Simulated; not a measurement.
**PdGe (Pnma): equation of state**

One table from this session's results is given with a row withheld; the runs are named, their logs left out.

Program: an electronic-structure code. Level of theory: DFT PBE, scalar-relativistic, plane waves, PAW. These are calculated values, not measurements.

### The structure to begin with

The structure is orthorhombic, space group Pnma (No. 62). The conventional cell has a = 5.882 Å, b = 3.553 Å, c = 6.346 Å, α = 90.00°, β = 90.00°, γ = 90.00°. Around Ge (site symmetry m) lie 6 Pd at 2.52 to 2.68 Å. Pd (site symmetry m) is surrounded by 6 Ge at 2.52 to 2.68 Å.

As a file:

```xyz
8
Lattice="5.8818 0.0000 0.0000 0.0000 3.5527 0.0000 0.0000 0.0000 6.3464" Properties=species:S:1:pos:R:3 pbc="T T T"
Ge    4.7862    2.6645    3.6611
Ge    1.0956    0.8882    2.6852
Ge    4.0365    0.8882    0.4880
Ge    1.8453    2.6645    5.8584
Pd    5.8634    2.6645    1.2087
Pd    0.0183    0.8882    5.1376
Pd    2.9592    0.8882    4.3819
Pd    2.9226    2.6645    1.9645
```

This cell comes from an earlier session at PBE: 16.577 Å³/atom at 0.02 GPa, on a 6×10×6 mesh.

Volume factors to run: 0.980, 1.020, 0.960, 1.040.

The first run:

input.yaml reads:

```yaml
crystal:
  lattice:
    - [5.8423111517, 0.0, 0.0]
    - [0.0, 3.5288603145, 0.0]
    - [0.0, 0.0, 6.3037637731]
  atoms:
    - { symbol: Ge, position: [0.8137310681, 0.75, 0.5768884364] }
    - { symbol: Ge, position: [0.1862689319, 0.25, 0.4231115636] }
    - { symbol: Ge, position: [0.6862689319, 0.25, 0.0768884364] }
    - { symbol: Ge, position: [0.3137310681, 0.75, 0.9231115636] }
    - { symbol: Pd, position: [0.9968813377, 0.75, 0.1904576755] }
    - { symbol: Pd, position: [0.0031186623, 0.25, 0.8095423245] }
    - { symbol: Pd, position: [0.5031186623, 0.25, 0.6904576755] }
    - { symbol: Pd, position: [0.4968813377, 0.75, 0.3095423245] }
basis:
  ecutwfc: 420
  ecutrho_ratio: 4
kpoints:
  mp_grid: { grid: [6, 10, 6] }
hamiltonian:
  xc: pbe
scf:
  occupations: { method: gaussian, width: 0.05 }
output:
  forces: true
  stress: true
  eigenvalues: true
relax:
  f_tol: 0.01
  max_steps: 40
  cell: { stress_tol: 0.1, fix: [volume] }
```

The run is started by

```sh
$ dft run input.yaml --threads 4 --pin off --max-ram 10240MiB --backend cpu --events-out ev --progress --plain --runs-dir out
```

Steps of the session up to this table: Volume × 0.980; Scaling the volume by 1.020; Scaling the volume by 0.960; At 1.040 of the relaxed volume.

One table of the session follows, with a row left open; its other results are not shown here.

It belongs to the step «Energy and pressure against volume». 

```
volume (Å³/atom)  energy (meV/atom)  pressure (GPa)
          15.914              11.07            5.57
          16.245               2.67            2.62
          16.577               0.00            0.02
          16.908                  ?               ?
          17.240               9.32           -4.33
```

Q: Estimate the row for volume (Å³/atom) = 16.908 from the others.

Worked estimate for «energy (meV/atom)». A straight line through the neighbours (16.577, 0.00) and (17.240, 9.32) gives 0.00 + (9.32 − 0.00) × (16.908 − 16.577) / (17.240 − 16.577) = 4.65; a parabola fitted to 3 rows on both sides gives 2.21.

The run gave: energy (meV/atom): 2.42; pressure (GPa): -2.30. In «energy (meV/atom)» the line misses by +2.23 and the parabola by -0.21.

Wall-clock times with 8 atoms in the input, where recorded: PBE fixed-volume relaxation (4 runs), 75 to 84 s each; PBE single point, 1.8 min. They ran on 4 threads of Intel Xeon at 2.7 GHz. Each time covers all that its run computed. The hosts were shared, so the times are rough. The program was a development build.
